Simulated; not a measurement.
Starting structure of a cell relaxation (symmetry kept):

```xyz
3
Lattice="0.0000 2.2815 2.2815 2.2815 0.0000 2.2815 2.2815 2.2815 0.0000" Properties=species:S:1:pos:R:3 pbc="T T T"
Nb    0.0000    0.0000    0.0000
H     1.1407    1.1407    1.1407
H     3.4223    3.4223    3.4223
```

These are results of DFT PBE, scalar-relativistic, plane waves, PAW, not measurements.

Settings: cutoff 420 eV, Γ-centred mesh 16×16×16 on the computed 3-atom cell, Gaussian smearing of 0.10 eV; no spin polarisation.

Question: What does it relax to?

Answer: The volume goes down by 0.02 Å³/atom to 7.90 Å³/atom, and the energy changes by under 0.1 meV/atom. Final structure:
```cif
data_structure
_symmetry_space_group_name_H-M 'P 1'
_symmetry_Int_Tables_number 1
_cell_length_a 3.2243
_cell_length_b 3.2243
_cell_length_c 3.2243
_cell_angle_alpha 60.000
_cell_angle_beta 60.000
_cell_angle_gamma 60.000
_cell_volume 23.70
loop_
_atom_site_label
_atom_site_type_symbol
_atom_site_fract_x
_atom_site_fract_y
_atom_site_fract_z
_atom_site_occupancy
Nb1 Nb 0.00000 0.00000 0.00000 1
H1 H 0.25000 0.25000 0.25000 1
H2 H 0.75000 0.75000 0.75000 1
```

Cost: a run of the PBE cell relaxation behind this (3 atoms in its input) needed 3.1 s of wall time on 4 threads of Arm Neoverse V1, with a peak memory of 0.34 GiB. The command was `dft run input.yaml --threads 4 --pin off --max-ram 11264MiB --backend cpu --events-out ev --progress --plain --runs-dir out`. The host was shared with other jobs. The program was a development build.
